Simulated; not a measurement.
NiPt:

```xyz
2
Lattice="2.7099 0.0000 0.0000 0.0000 2.7099 0.0000 0.0000 0.0000 3.5783" Properties=species:S:1:pos:R:3 pbc="T T T"
Pt    0.0000    0.0000    0.0000
Ni    1.3550    1.3550    1.7892
```

The cell comes from a database or a generator and needn't be the stable form of this composition.

Base run:

```yaml
Program: an electronic-structure code
Functional: PBEsol
Potentials_or_basis: all-electron LAPW, scalar-relativistic
Cutoff: 291 eV (chosen from the basis error)
Basis_error_allowed: 0.001 eV/atom
k_mesh: 10 × 10 × 8
Occupations: fermi-dirac, width 0.05 eV
Spin: collinear spin, ferromagnetic start
Starting_moments: "[0.0, 1.0] μB"
```

Its results: pressure -5.4 GPa; net moment 1.10 μB per cell; site moments Pt +0.37; Ni +0.76 μB.

Question: The run is repeated on the same cell with these changes: functional from PBEsol to r2SCAN. What comes out?

Answer: Pressure 0.0 GPa; net moment 1.37 μB per cell; site moments Pt +0.42; Ni +1.01 μB.

Run times: of two timed runs behind this, the shorter took 2.3 min of wall time and the longer 2.5 min, on 2 threads of Intel Xeon Platinum 8259CL (Skylake/Cascade Lake) or Intel Xeon at 2.5 GHz (Skylake/Cascade Lake). Shared hosts; development build.
